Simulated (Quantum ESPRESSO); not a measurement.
**P2Ru under changes of volume**

One of the cells (14.424 Å³/atom); the others are scaled copies at fixed shape and fractional positions:

```xyz
6
Lattice="5.1169 0.0000 0.0000 0.0000 5.8915 0.0000 0.0000 0.0000 2.8709" Properties=species:S:1:pos:R:3 pbc="T T T"
Ru    2.5585    2.9457    1.4354
Ru    0.0000    0.0000    0.0000
P     1.7310    5.1415    1.4354
P     3.3859    0.7500    1.4354
P     4.2895    3.6957    0.0000
P     0.8274    2.1958    0.0000
```

| Quantity | Value |
| --- | --- |
| Program | Quantum ESPRESSO 7.5 |
| Functional | PBEsol |
| Potentials or basis | GBRV 1.5 PBEsol |
| Cutoff | 612 eV |
| Density cutoff | 4898 eV |
| k mesh | 5 × 5 × 9 |
| Occupations | fermi-dirac, width 0.05 eV |
| Spin | no spin polarisation |

| volume (Å³/atom) | energy over the lowest point (meV/atom) | pressure (GPa) | gap on the mesh (eV) |
| --- | --- | --- | --- |
| 13.559 | 25.29 | 12.3 | 0.63 |
| 13.847 | 8.02 | 6.9 | 0.64 |
| 14.136 | 0.00 | 2.0 | 0.65 |
| 14.424 | 0.23 | -2.3 | 0.65 |
| 14.713 | 7.84 | -6.2 | 0.63 |
| 15.001 | ? | ? | ? |
| 15.290 | 42.07 | -12.7 | 0.61 |

Task: What does the run at 15.001 Å³/atom give?

Result: Energy over the lowest point 22.02 meV/atom; pressure -9.6 GPa; gap on the mesh 0.62 eV.

Worked out: A Birch-Murnaghan fit of order 3 (a polynomial in V^(-2/3)) to the other rows has its minimum at 14.27 Å³/atom with B0 = V·E''(V) = 215 GPa and B' = 4.7 at fixed shape and positions, which overstates the stiffness. It gives 22.00 meV/atom at 15.001 Å³/atom, against the run's 22.02, and -dE/dV = -9.6 GPa, against -9.6. A parabola through the other rows of the gap, of slope -0.784 eV per unit of ln V there, gives 0.63 eV, against the run's 0.62.

Energies are extrapolated to zero smearing.

Caveats: an odd mesh through Γ misses points on the zone boundary, where band edges often lie. Spin-orbit coupling on Ru is left out.

Timing: 7 timed runs behind this (PBEsol single point; inputs of 6 atoms) needed 74 to 83 s of wall time each (median 81 s), on 2 MPI ranks of AMD EPYC 7R43 (Zen 3). Launch command: `OMP_NUM_THREADS=1 mpirun -n 2 pw.x -nk 2 -in pw.in > pw.out`. The hosts were shared with other jobs, which can slow a run.
